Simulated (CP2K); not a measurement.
V under changes of volume

One of the cells (13.891 Å³/atom); the others are scaled copies at fixed shape and fractional positions:

```xyz
1
Lattice="2.6229 0.0000 0.0000 -0.8743 2.4729 0.0000 -0.8743 -1.2365 2.1416" Properties=species:S:1:pos:R:3 pbc="T T T"
V     0.0000    0.0000    0.0000
```

| Item | Value |
| --- | --- |
| Program | CP2K 2026.2 |
| Functional | LDA |
| Potentials or basis | GTH_POTENTIALS V GTH-PADE-q13; TZVP-MOLOPT-PBE-GTH basis |
| Density cutoff | 6123 eV |
| k mesh | 12 × 12 × 12 |
| Occupations | fermi-dirac, width 0.05 eV |
| Spin | collinear spin, ferromagnetic start |
| Starting moments | [2.0] μB |

| volume (Å³/atom) | energy over the lowest point (meV/atom) | pressure (GPa) |
| --- | --- | --- |
| 13.058 | 0.00 | -7.0 |
| 13.336 | 15.47 | -10.6 |
| 13.613 | 36.79 | -13.9 |
| 13.891 | 63.46 | -16.8 |
| 14.169 | 95.04 | -19.5 |
| 14.447 | 131.08 | -21.9 |
| 14.725 | ? | ? |

**Question.** What does the run at 14.725 Å³/atom give?

**Answer.** Energy over the lowest point 171.16 meV/atom; pressure -24.1 GPa.

Worked out: A Birch-Murnaghan fit of order 3 (a polynomial in V^(-2/3)) to the other rows has no minimum within the range. It gives 171.16 meV/atom at 14.725 Å³/atom, against the run's 171.16, and -dE/dV = -24.2 GPa, against -24.1.

Energies are extrapolated to zero smearing.

Caveats: the basis of atomic orbitals isn't converged, which shifts pressures, moduli and gaps.

Timing: 7 timed runs behind this (LDA single point) needed 81 s to 2.5 min of wall time each (median 89 s), on one thread of Intel Xeon 6975P-C (Granite Rapids). Launch command: `OMP_NUM_THREADS=1 cp2k.psmp -i v_eos.inp -o v_eos.out`. The hosts were shared with other jobs.
